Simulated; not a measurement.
LiAlTe₂: input, output and frames of a trajectory

Method: DFT PBEsol, scalar-relativistic, plane waves, PAW. Cutoff 420 eV, shifted (0.5, 0.5, 0.0 steps) 2×2×1 k-points, Fermi–Dirac smearing of 0.069 eV. The mesh is coarse. No spin polarisation.

16 atoms, starting at 1.02 times the perfect crystal's volume (space group I-42d, the cell as given, not relaxed at this level); Nosé–Hoover thermostat at 800 K, fixed cell; 58 steps of 1.5 fs. The run is short and not equilibrated.

The run converged.

Command:
```bash
dft run input.yaml --threads 4 --pin off --max-ram 5120MiB --backend cpu --events-out ev --progress --plain --runs-dir out
```

Input:
```yaml
crystal:
  lattice:
    - [3.1968827322, -3.1968827322, 5.8839110619]
    - [3.1968827322, -3.1968827322, -5.8839110619]
    - [6.3937654643, 6.3937654643, 0.0]
  atoms:
    - { symbol: Li, position: [0.5, 0.5, 0.0] }
    - { symbol: Li, position: [0.0, 0.0, 0.5] }
    - { symbol: Li, position: [0.5, 0.0, 0.25] }
    - { symbol: Li, position: [0.0, 0.5, 0.75] }
    - { symbol: Al, position: [0.0, 0.0, 0.0] }
    - { symbol: Al, position: [0.5, 0.5, 0.5] }
    - { symbol: Al, position: [0.0, 0.5, 0.25] }
    - { symbol: Al, position: [0.5, 0.0, 0.75] }
    - { symbol: Te, position: [0.115385, 0.865385, 0.240385] }
    - { symbol: Te, position: [0.615385, 0.365385, 0.740385] }
    - { symbol: Te, position: [0.115385, 0.365385, 0.009615] }
    - { symbol: Te, position: [0.615385, 0.865385, 0.509615] }
    - { symbol: Te, position: [0.634615, 0.384615, 0.259615] }
    - { symbol: Te, position: [0.134615, 0.884615, 0.759615] }
    - { symbol: Te, position: [0.134615, 0.384615, 0.490385] }
    - { symbol: Te, position: [0.634615, 0.884615, 0.990385] }
basis:
  ecutwfc: 420
kpoints:
  mp_grid: { grid: [2, 2, 1], shift: [0.5, 0.5, 0.0] }
hamiltonian:
  xc: pbesol
scf:
  occupations: { method: fermi_dirac, width: 0.0689 }
  lower_state_search: "off"
  convergence: { dr2_threshold: 1.0e-07 }
output:
  forces: true
  stress: true
md:
  timestep: 1.5
  n_steps: 58
  ensemble: nvt_nose_hoover
  temperature: 800.0
  initial_velocities: maxwell_boltzmann
  seed: 90656
```

Output (its end):
```
...
SCF converged after 5 iterations
Free energy (F): -58131.237931 eV
Harris-Foulkes:  -58131.237931 eV  (|F-HF|=6.49e-9)
Internal energy: -58131.237931 eV  (E = F + TS)
E sigma→0 (E₀):  -58131.237931 eV
Entropy (-TS):   -0.000000 eV (-0.000 meV/atom)
Fermi energy:    5.559634 eV
--- Per-component energies (eV) ---
  E_band       = -2777.764490
  E_kinetic    = 1625.309985
  E_local      = -13351.635151  (includes V_loc(G=0)·N_el)
  E_nonlocal   = -2550.297479
  E_hartree    = 7806.392291
  E_xc         = -1184.463105
  E_vxc        = -1002.129239  (∫ρ·V_xc dr)
  E_paw        = -38579.755890  (= ΣΔE_a)
  E_vpaw       = -3111.798919  (= ΣTr[D̂ρ^β])
  E_aug_tail   = -0.001447  (compensation charges beyond the density's cutoff)
  E_ewald      = -11899.862212
  E_core_change = 3.075078  (= ΣΔE_core)
  E_smearing   = -0.000000  (= −TS)
  E_closure    = 0.000000  (closes the sum)
  Σ components = -58131.237931   (vs F -58131.237931, Δ=0.00e0)
--- Forces (eV/Å), atoms counted from 1 ---
  atom   1  Li    -0.30395196    -0.03832969    -0.01990351
  atom   2  Li     0.10292713    -0.03310108     0.05357535
  atom   3  Li    -0.23723110     0.23018603     0.33774463
  atom   4  Li     0.47671008     0.45457848    -0.27399330
  atom   5  Al    -0.13612286     0.58077596    -0.08630946
  atom   6  Al    -0.76521720     0.30603925     0.24665230
  atom   7  Al    -0.27141548     0.27190139     0.66431112
  atom   8  Al     0.02270084    -0.58526284    -0.44782464
  atom   9  Te     0.44315017    -0.32094663    -1.17066269
  atom  10  Te    -0.32744643    -0.44406532    -0.39758178
  atom  11  Te    -0.11167389     0.54096713     0.47521271
  atom  12  Te     0.71214396    -0.58625489     0.06971882
  atom  13  Te     0.80902813    -0.03216465    -0.78534625
  atom  14  Te    -0.60279386     0.06331993    -0.34832236
  atom  15  Te    -0.58651999    -0.33080532     0.70614554
  atom  16  Te     0.77567364    -0.07687501     0.97661568
  max |Σ_I F_I| component: 3.88e-5 eV/Å
--- Stress (GPa, compression-positive) ---
        0.767571       0.911553      -0.463452
        0.911549       0.576931       0.217981
       -0.463450       0.217983      -1.421687
  P = ⅓ Tr σ = -0.0257 GPa (-0.257 kbar)
--- MD trajectory: 58 steps, t = 0.0 → 87.0 fs ---
  final state: T = 328.7 K   F+E_penalty+E_count = -58131.23793082 eV   E_kin = 0.637393 eV
  conserved energy: peak-to-peak 8.066e-4 eV (5.041e-5 eV/atom) over 87.0 fs
```

Frames along the run (Å, eV/Å; dE is the potential energy from the first frame):

```xyz
16
Lattice="3.197 -3.197 5.884 3.197 -3.197 -5.884 6.394 6.394 0.000" Properties=species:S:1:pos:R:3:forces:R:3 pbc="T T T" time_fs=0.00 dE_eV=0.0000 T_K=800
Li    3.197   -3.197    0.000    0.000    0.000    0.084
Li    3.197    3.197    0.000    0.000    0.000    0.084
Li    3.197    0.000    2.942    0.000    0.000    0.084
Li    6.394    3.197   -2.942    0.000    0.000    0.084
Al    0.000    0.000    0.000    0.000    0.000    0.020
Al    6.394    0.000    0.000    0.000    0.000    0.020
Al    3.197    0.000   -2.942    0.000    0.000    0.020
Al    6.394    3.197    2.942    0.000    0.000    0.020
Te    4.672   -1.598   -4.413   -0.047   -0.049   -0.052
Te    7.869    1.598    1.471   -0.047   -0.049   -0.052
Te    1.598   -1.475   -1.471    0.049    0.047   -0.052
Te    7.992   -1.475   -1.471    0.049    0.047   -0.052
Te    4.918   -1.598    1.471    0.047    0.049   -0.052
Te    8.115    1.598   -4.413    0.047    0.049   -0.052
Te    4.795    1.475   -1.471   -0.049   -0.047   -0.052
Te   11.189    1.475   -1.471   -0.049   -0.047   -0.052
16
Lattice="3.197 -3.197 5.884 3.197 -3.197 -5.884 6.394 6.394 0.000" Properties=species:S:1:pos:R:3:forces:R:3 pbc="T T T" time_fs=6.00 dE_eV=0.0643 T_K=767
Li    3.160   -3.192    0.006    0.141    0.007    0.076
Li    3.263    3.249   -0.078   -0.158   -0.085    0.178
Li    3.153    0.017    2.996    0.078   -0.008   -0.013
Li    6.442    3.225   -2.983   -0.099   -0.089    0.115
Al   -0.001    0.016   -0.016    0.065   -0.236    0.074
Al    6.361    0.032    0.036    0.313   -0.148   -0.077
Al    3.184    0.005   -2.911    0.108   -0.101   -0.243
Al    6.390    3.175    2.938   -0.075    0.223    0.126
Te    4.660   -1.612   -4.402    0.031    0.141   -0.089
Te    7.881    1.625    1.494   -0.064   -0.270   -0.211
Te    1.615   -1.507   -1.498   -0.169    0.225    0.170
Te    7.971   -1.467   -1.487   -0.059    0.165    0.138
Te    4.922   -1.585    1.493   -0.079    0.018    0.007
Te    8.116    1.592   -4.410    0.158    0.112   -0.144
Te    4.797    1.466   -1.476    0.021    0.128   -0.086
Te   11.198    1.475   -1.488   -0.213   -0.080   -0.020
16
Lattice="3.197 -3.197 5.884 3.197 -3.197 -5.884 6.394 6.394 0.000" Properties=species:S:1:pos:R:3:forces:R:3 pbc="T T T" time_fs=13.50 dE_eV=0.2602 T_K=666
Li    3.124   -3.186    0.018    0.284    0.020    0.059
Li    3.334    3.308   -0.163   -0.278   -0.124    0.223
Li    3.103    0.039    3.063    0.160    0.007   -0.129
Li    6.495    3.254   -3.026   -0.206   -0.172    0.117
Al    0.000    0.032   -0.035    0.123   -0.470    0.142
Al    6.325    0.070    0.080    0.614   -0.268   -0.162
Al    3.170    0.008   -2.876    0.217   -0.182   -0.523
Al    6.383    3.153    2.935   -0.172    0.476    0.243
Te    4.646   -1.628   -4.388    0.086    0.291   -0.107
Te    7.896    1.657    1.521   -0.069   -0.536   -0.387
Te    1.634   -1.544   -1.531   -0.388    0.402    0.419
Te    7.945   -1.456   -1.507   -0.128    0.258    0.338
Te    4.925   -1.567    1.521   -0.200   -0.024    0.069
Te    8.117    1.584   -4.408    0.261    0.168   -0.241
Te    4.799    1.454   -1.483    0.089    0.297   -0.098
Te   11.207    1.475   -1.510   -0.392   -0.143    0.036
16
Lattice="3.197 -3.197 5.884 3.197 -3.197 -5.884 6.394 6.394 0.000" Properties=species:S:1:pos:R:3:forces:R:3 pbc="T T T" time_fs=19.50 dE_eV=0.4429 T_K=573
Li    3.110   -3.180    0.031    0.358    0.033    0.040
Li    3.375    3.348   -0.218   -0.326   -0.134    0.227
Li    3.072    0.056    3.109    0.203    0.023   -0.208
Li    6.527    3.267   -3.054   -0.274   -0.215    0.105
Al    0.002    0.038   -0.048    0.147   -0.592    0.178
Al    6.305    0.097    0.113    0.764   -0.314   -0.216
Al    3.162    0.009   -2.856    0.275   -0.209   -0.679
Al    6.376    3.142    2.937   -0.224    0.619    0.304
Te    4.634   -1.640   -4.377    0.119    0.357   -0.126
Te    7.907    1.682    1.542   -0.075   -0.709   -0.494
Te    1.649   -1.574   -1.556   -0.513    0.505    0.586
Te    7.923   -1.446   -1.522   -0.139    0.300    0.471
Te    4.928   -1.553    1.543   -0.263   -0.050    0.101
Te    8.119    1.578   -4.406    0.303    0.198   -0.308
Te    4.800    1.446   -1.488    0.130    0.389   -0.080
Te   11.214    1.474   -1.527   -0.487   -0.201    0.098
16
Lattice="3.197 -3.197 5.884 3.197 -3.197 -5.884 6.394 6.394 0.000" Properties=species:S:1:pos:R:3:forces:R:3 pbc="T T T" time_fs=27.00 dE_eV=0.6260 T_K=482
Li    3.118   -3.170    0.050    0.388    0.047    0.015
Li    3.404    3.390   -0.272   -0.342   -0.148    0.215
Li    3.048    0.080    3.153    0.215    0.017   -0.277
Li    6.547    3.269   -3.082   -0.328   -0.238    0.099
Al    0.007    0.035   -0.060    0.152   -0.658    0.179
Al    6.294    0.124    0.151    0.836   -0.323   -0.281
Al    3.157    0.006   -2.843    0.306   -0.210   -0.764
Al    6.363    3.139    2.944   -0.217    0.684    0.314
Te    4.620   -1.654   -4.364    0.163    0.387   -0.176
Te    7.921    1.709    1.566   -0.106   -0.834   -0.570
Te    1.665   -1.608   -1.585   -0.609    0.587    0.746
Te    7.895   -1.433   -1.539   -0.113    0.332    0.608
Te    4.930   -1.536    1.572   -0.294   -0.056    0.109
Te    8.122    1.571   -4.406    0.301    0.226   -0.386
Te    4.803    1.437   -1.496    0.165    0.450   -0.026
Te   11.220    1.472   -1.548   -0.518   -0.263    0.197
16
Lattice="3.197 -3.197 5.884 3.197 -3.197 -5.884 6.394 6.394 0.000" Properties=species:S:1:pos:R:3:forces:R:3 pbc="T T T" time_fs=33.00 dE_eV=0.7065 T_K=444
Li    3.147   -3.160    0.066    0.360    0.048   -0.006
Li    3.409    3.414   -0.303   -0.325   -0.166    0.202
Li    3.040    0.099    3.172    0.188   -0.023   -0.303
Li    6.544    3.257   -3.099   -0.338   -0.231    0.113
Al    0.013    0.024   -0.068    0.142   -0.645    0.142
Al    6.297    0.141    0.176    0.809   -0.307   -0.335
Al    3.157    0.000   -2.843    0.295   -0.191   -0.741
Al    6.349    3.146    2.954   -0.145    0.636    0.268
Te    4.609   -1.664   -4.354    0.204    0.376   -0.247
Te    7.932    1.729    1.584   -0.159   -0.851   -0.585
Te    1.677   -1.634   -1.607   -0.646    0.624    0.828
Te    7.873   -1.421   -1.550   -0.070    0.349    0.697
Te    4.930   -1.523    1.595   -0.282   -0.035    0.088
Te    8.126    1.566   -4.407    0.255    0.246   -0.448
Te    4.806    1.431   -1.502    0.177    0.459    0.035
Te   11.224    1.470   -1.564   -0.467   -0.289    0.291
16
Lattice="3.197 -3.197 5.884 3.197 -3.197 -5.884 6.394 6.394 0.000" Properties=species:S:1:pos:R:3:forces:R:3 pbc="T T T" time_fs=40.50 dE_eV=0.7315 T_K=437
Li    3.207   -3.143    0.086    0.269    0.030   -0.030
Li    3.392    3.434   -0.327   -0.277   -0.195    0.192
Li    3.043    0.122    3.175    0.122   -0.108   -0.302
Li    6.518    3.227   -3.111   -0.303   -0.196    0.151
Al    0.024   -0.003   -0.076    0.121   -0.559    0.055
Al    6.315    0.158    0.203    0.686   -0.275   -0.395
Al    3.162   -0.010   -2.857    0.236   -0.146   -0.605
Al    6.329    3.167    2.971    0.002    0.463    0.162
Te    4.597   -1.675   -4.343    0.265    0.320   -0.378
Te    7.946    1.751    1.604   -0.245   -0.785   -0.560
Te    1.688   -1.664   -1.630   -0.654    0.648    0.876
Te    7.844   -1.405   -1.562    0.001    0.361    0.781
Te    4.930   -1.506    1.624   -0.217    0.026    0.031
Te    8.131    1.561   -4.409    0.147    0.271   -0.522
Te    4.810    1.425   -1.509    0.166    0.427    0.120
Te   11.227    1.466   -1.583   -0.319   -0.283    0.424
16
Lattice="3.197 -3.197 5.884 3.197 -3.197 -5.884 6.394 6.394 0.000" Properties=species:S:1:pos:R:3:forces:R:3 pbc="T T T" time_fs=46.50 dE_eV=0.7194 T_K=450
Li    3.271   -3.128    0.101    0.161    0.001   -0.053
Li    3.362    3.438   -0.336   -0.226   -0.218    0.188
Li    3.053    0.134    3.161    0.065   -0.179   -0.276
Li    6.479    3.190   -3.113   -0.240   -0.151    0.182
Al    0.034   -0.032   -0.081    0.108   -0.447   -0.032
Al    6.340    0.167    0.218    0.532   -0.246   -0.425
Al    3.170   -0.021   -2.877    0.154   -0.087   -0.423
Al    6.313    3.190    2.988    0.127    0.262    0.059
Te    4.587   -1.683   -4.335    0.325    0.240   -0.516
Te    7.955    1.765    1.618   -0.313   -0.693   -0.521
Te    1.696   -1.687   -1.647   -0.636    0.660    0.878
Te    7.821   -1.391   -1.570    0.066    0.354    0.818
Te    4.929   -1.492    1.648   -0.126    0.093   -0.033
Te    8.136    1.558   -4.413    0.025    0.291   -0.571
Te    4.814    1.422   -1.515    0.132    0.371    0.187
Te   11.228    1.462   -1.597   -0.153   -0.252    0.539
16
Lattice="3.197 -3.197 5.884 3.197 -3.197 -5.884 6.394 6.394 0.000" Properties=species:S:1:pos:R:3:forces:R:3 pbc="T T T" time_fs=54.00 dE_eV=0.7092 T_K=466
Li    3.363   -3.109    0.115    0.007   -0.049   -0.087
Li    3.309    3.428   -0.334   -0.159   -0.237    0.187
Li    3.070    0.137    3.123    0.013   -0.225   -0.210
Li    6.415    3.135   -3.103   -0.121   -0.073    0.190
Al    0.049   -0.077   -0.088    0.100   -0.270   -0.142
Al    6.381    0.174    0.230    0.294   -0.202   -0.422
Al    3.183   -0.036   -2.910    0.012    0.025   -0.133
Al    6.295    3.224    3.010    0.241   -0.024   -0.069
Te    4.576   -1.692   -4.327    0.413    0.099   -0.723
Te    7.967    1.782    1.634   -0.373   -0.572   -0.465
Te    1.703   -1.713   -1.664   -0.589    0.669    0.849
Te    7.792   -1.372   -1.576    0.150    0.304    0.808
Te    4.928   -1.474    1.678    0.033    0.178   -0.131
Te    8.143    1.555   -4.420   -0.156    0.306   -0.607
Te    4.819    1.419   -1.521    0.050    0.265    0.268
Te   11.229    1.456   -1.613    0.085   -0.194    0.686
16
Lattice="3.197 -3.197 5.884 3.197 -3.197 -5.884 6.394 6.394 0.000" Properties=species:S:1:pos:R:3:forces:R:3 pbc="T T T" time_fs=60.00 dE_eV=0.7308 T_K=466
Li    3.438   -3.097    0.122   -0.111   -0.089   -0.113
Li    3.256    3.407   -0.322   -0.108   -0.239    0.185
Li    3.084    0.127    3.081   -0.012   -0.209   -0.128
Li    6.355    3.085   -3.083    0.003    0.016    0.151
Al    0.062   -0.118   -0.096    0.096   -0.110   -0.215
Al    6.418    0.177    0.234    0.082   -0.152   -0.377
Al    3.193   -0.047   -2.938   -0.117    0.138    0.119
Al    6.284    3.252    3.027    0.274   -0.247   -0.166
Te    4.569   -1.699   -4.322    0.489   -0.036   -0.898
Te    7.975    1.793    1.646   -0.396   -0.496   -0.423
Te    1.707   -1.731   -1.675   -0.534    0.671    0.809
Te    7.770   -1.356   -1.578    0.221    0.216    0.748
Te    4.927   -1.460    1.702    0.187    0.226   -0.222
Te    8.147    1.554   -4.428   -0.306    0.303   -0.607
Te    4.823    1.417   -1.525   -0.049    0.150    0.339
Te   11.230    1.450   -1.624    0.280   -0.139    0.799
16
Lattice="3.197 -3.197 5.884 3.197 -3.197 -5.884 6.394 6.394 0.000" Properties=species:S:1:pos:R:3:forces:R:3 pbc="T T T" time_fs=67.50 dE_eV=0.8109 T_K=440
Li    3.525   -3.087    0.122   -0.226   -0.122   -0.132
Li    3.183    3.364   -0.293   -0.052   -0.220    0.175
Li    3.102    0.100    3.019   -0.045   -0.121    0.004
Li    6.280    3.024   -3.049    0.182    0.169    0.035
Al    0.081   -0.171   -0.109    0.083    0.096   -0.267
Al    6.467    0.177    0.232   -0.188   -0.058   -0.260
Al    3.204   -0.059   -2.972   -0.267    0.279    0.408
Al    6.275    3.282    3.045    0.242   -0.477   -0.281
Te    4.562   -1.708   -4.320    0.571   -0.203   -1.093
Te    7.983    1.805    1.659   -0.396   -0.443   -0.382
Te    1.709   -1.752   -1.686   -0.448    0.662    0.742
Te    7.742   -1.334   -1.578    0.327    0.042    0.609
Te    4.926   -1.440    1.731    0.395    0.230   -0.359
Te    8.152    1.553   -4.440   -0.470    0.268   -0.567
Te    4.829    1.416   -1.530   -0.215   -0.028    0.453
Te   11.233    1.442   -1.634    0.508   -0.075    0.916
16
Lattice="3.197 -3.197 5.884 3.197 -3.197 -5.884 6.394 6.394 0.000" Properties=species:S:1:pos:R:3:forces:R:3 pbc="T T T" time_fs=73.50 dE_eV=0.9105 T_K=402
Li    3.583   -3.086    0.115   -0.283   -0.122   -0.124
Li    3.120    3.316   -0.260   -0.011   -0.185    0.157
Li    3.113    0.071    2.968   -0.094   -0.011    0.121
Li    6.229    2.984   -3.019    0.329    0.312   -0.095
Al    0.098   -0.213   -0.124    0.050    0.257   -0.265
Al    6.504    0.177    0.226   -0.394    0.045   -0.120
Al    3.210   -0.065   -2.994   -0.343    0.353    0.580
Al    6.271    3.300    3.055    0.176   -0.596   -0.363
Te    4.557   -1.716   -4.322    0.600   -0.301   -1.198
Te    7.989    1.814    1.668   -0.382   -0.430   -0.366
Te    1.710   -1.768   -1.693   -0.363    0.641    0.674
Te    7.720   -1.317   -1.577    0.433   -0.139    0.456
Te    4.927   -1.423    1.754    0.558    0.179   -0.489
Te    8.154    1.553   -4.451   -0.563    0.218   -0.509
Te    4.833    1.415   -1.532   -0.367   -0.181    0.561
Te   11.236    1.436   -1.640    0.655   -0.040    0.980
16
Lattice="3.197 -3.197 5.884 3.197 -3.197 -5.884 6.394 6.394 0.000" Properties=species:S:1:pos:R:3:forces:R:3 pbc="T T T" time_fs=81.00 dE_eV=1.0407 T_K=352
Li    3.637   -3.094    0.098   -0.310   -0.086   -0.078
Li    3.039    3.242   -0.207    0.043   -0.114    0.113
Li    3.121    0.033    2.913   -0.182    0.139    0.258
Li    6.188    2.955   -2.988    0.461    0.449   -0.237
Al    0.119   -0.262   -0.148   -0.033    0.445   -0.195
Al    6.544    0.178    0.217   -0.622    0.196    0.087
Al    3.210   -0.066   -3.011   -0.346    0.354    0.681
Al    6.269    3.311    3.062    0.083   -0.640   -0.433
Te    4.554   -1.728   -4.328    0.557   -0.347   -1.231
Te    7.995    1.823    1.679   -0.355   -0.437   -0.371
Te    1.710   -1.785   -1.699   -0.234    0.593    0.570
Te    7.694   -1.295   -1.573    0.587   -0.391    0.238
Te    4.930   -1.401    1.781    0.729    0.063   -0.663
Te    8.155    1.555   -4.467   -0.614    0.135   -0.420
Te    4.836    1.413   -1.532   -0.529   -0.320    0.677
Te   11.243    1.428   -1.644    0.765   -0.037    1.004
16
Lattice="3.197 -3.197 5.884 3.197 -3.197 -5.884 6.394 6.394 0.000" Properties=species:S:1:pos:R:3:forces:R:3 pbc="T T T" time_fs=87.00 dE_eV=1.1112 T_K=329
Li    3.664   -3.104    0.079   -0.304   -0.038   -0.020
Li    2.975    3.174   -0.156    0.103   -0.033    0.054
Li    3.117    0.010    2.882   -0.237    0.230    0.338
Li    6.180    2.956   -2.975    0.477    0.455   -0.274
Al    0.137   -0.296   -0.171   -0.136    0.581   -0.086
Al    6.568    0.181    0.211   -0.765    0.306    0.247
Al    3.205   -0.062   -3.015   -0.271    0.272    0.664
Al    6.269    3.312    3.062    0.023   -0.585   -0.448
Te    4.553   -1.738   -4.338    0.443   -0.321   -1.171
Te    7.999    1.830    1.686   -0.327   -0.444   -0.398
Te    1.709   -1.797   -1.702   -0.112    0.541    0.475
Te    7.674   -1.278   -1.569    0.712   -0.586    0.070
Te    4.934   -1.383    1.801    0.809   -0.032   -0.785
Te    8.154    1.556   -4.482   -0.603    0.063   -0.348
Te    4.837    1.410   -1.530   -0.587   -0.331    0.706
Te   11.252    1.421   -1.643    0.776   -0.077    0.977
```

Wall time of the runs with 16 atoms in the input: PBEsol single point, 1.8 s; PBEsol dynamics run, 56 s. They ran on 4 threads (processor not recorded). Each time covers all that its run computed. The program was a development build.
